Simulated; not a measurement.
# How the vibrations of ScF3 change with volume

The calculation used DFT LDA, scalar-relativistic, plane waves, PAW. Settings: 420 eV plane-wave cutoff, Γ-centred 6×6×6 mesh, fixed occupations. No spin polarisation. Phonons by linear response, acoustic sum rule imposed.

Relaxed structure:
```
Sc F
1.0
     3.97289    0.00000    0.00000
     0.00000    3.97289    0.00000
     0.00000    0.00000    3.97289
Sc F
1 3
Direct
  0.00000 0.00000 0.00000
  0.50000 0.00000 0.00000
  0.00000 0.50000 0.00000
  0.00000 0.00000 0.50000
```

Cells at 0.98 and 1.02 times the equilibrium volume were relaxed in shape and atoms as far as symmetry leaves them free; γ = −d ln ν / d ln V, modes matched by rank.

Problem. Give the optical frequencies at Γ without the LO field (cm⁻¹) at the three volumes and the mode Grüneisen parameters.

Solution.
| 0.98 V | V | 1.02 V | γ | degeneracy |
| --- | --- | --- | --- | --- |
| 114 | 124 | 133 | -3.75 | 3 |
| 178 | 187 | 195 | -2.21 | 3 |
| 519 | 488 | 457 | 3.16 | 3 |

Problem. What pressures hold the two strained cells, and what bulk modulus follows?

Solution. 2.25 GPa at 0.98 V and -2.02 GPa at 1.02 V, so B = −dP/d ln V ≈ 107 GPa.

Problem. How does the gap respond?

Solution. It is 6.46, 6.36 and 6.26 eV at 0.98, 1 and 1.02 V: dE_g/d ln V = -5.0 eV.

Problem. And the dielectric constants (a third of the trace)?

Solution. ε∞: 2.28, 2.28, 2.27; ε0: 8.0, 8.0, 8.0, in order of rising volume.

Wall time of the runs, where recorded: LDA single point (2 runs, 4 atoms), 1.7 to 2.4 s each; LDA cell relaxation (4 atoms), 4.8 s; LDA phonon run (3 runs), 58 to 59 s each. They ran on one thread of Arm Neoverse V1. The times give a sense of scale, and aren't a controlled comparison. The hosts were shared with other jobs. The program was a development build.
